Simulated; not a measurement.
LaB₂C₂

Level of theory: DFT, PBE, scalar-relativistic, no spin polarisation; plane waves to 420 eV with PAW datasets, Γ-centred 6×6×6 mesh, 0.05 eV Gaussian smearing. The datasets are the program's generated set soft_2.

```xyz
10
Lattice="5.3988 0.0000 0.0000 0.0000 5.3988 0.0000 0.0000 0.0000 3.9920" Properties=species:S:1:pos:R:3 pbc="T T T"
La    0.0000    0.0000    0.0000
La    2.6994    2.6994    0.0000
B     1.9546    4.6540    1.9960
B     0.7448    1.9546    1.9960
B     3.4442    0.7448    1.9960
B     4.6540    3.4442    1.9960
C     0.8687    3.5682    1.9960
C     1.8307    0.8687    1.9960
C     4.5301    1.8307    1.9960
C     3.5682    4.5301    1.9960
```

The chain of runs began from a cell as deposited in COD, expanded in volume.

The cell is relaxed to zero pressure at this level.

Path: Γ–X–M–Γ–Z–R–A–Z | X–R | M–A, with Γ = (0.000, 0.000, 0.000), X = (0.000, 0.500, 0.000), M = (0.500, 0.500, 0.000), Z = (0.000, 0.000, 0.500), R = (0.000, 0.500, 0.500), A = (0.500, 0.500, 0.500) in reciprocal vectors of the calculation's cell.

Question: Is it a metal or an insulator, and if it has a gap, where are the band edges on this path?

Answer: A metal: bands cross the Fermi level.

Levels between -4 and 4 eV from the Fermi level at the path's named points:
```tsv
point	below E_F (eV)	above E_F (eV)
Γ	-3.52 -3.52 -2.48 -2.10 -1.80 -1.80 -0.98	0.16 0.33 1.44 1.44 1.52 1.89 1.89 2.01 2.01 2.28 2.38 2.42 2.44 2.44 2.52 2.53 2.53 2.82 3.79
X	-3.08 -3.08 -2.50 -2.50	0.50 0.50 0.94 0.94 1.56 1.56 1.93 1.93 2.23 2.23 2.36 2.36 2.43 2.43 2.65 2.65 3.16 3.16 3.25 3.25 3.42 3.42
M	-3.69 -3.69 -1.83 -1.83	0.04 0.04 1.64 1.64 1.84 1.84 1.96 1.96 2.40 2.40 2.42 2.42 2.65 2.65 2.77 2.77 3.44 3.44 3.51 3.51
Z	-2.46 -1.95 -1.87 -1.87 -1.75 -1.75	1.67 1.67 1.82 2.11 2.12 2.12 2.14 2.18 2.31 2.31 2.37 2.44 2.45 2.45 2.71 3.63 3.63
R	-3.01 -3.01 -2.21 -2.21 -0.92 -0.92	1.97 1.97 1.97 1.97 2.11 2.11 2.26 2.26 2.27 2.27 2.48 2.48 2.50 2.50 3.89 3.89
A	-3.91 -3.91 -3.07 -3.07	0.34 0.34 1.43 1.43 1.84 1.84 2.11 2.11 2.36 2.36 2.41 2.41 2.47 2.47 2.53 2.53 3.38 3.38
```

For elements this heavy, spin–orbit coupling would shift levels and gaps; it isn't included here.

Cost: the PBE single point behind this (10 atoms in its input) took 25 s of wall time on 4 threads of Arm Neoverse N1, with a peak memory of 0.67 GiB. The command was `dft run input.yaml --threads 4 --pin off --max-ram 8192MiB --backend cpu --events-out ev --progress --plain --runs-dir out`. The host was shared, so the time is rough. The program was a development build.
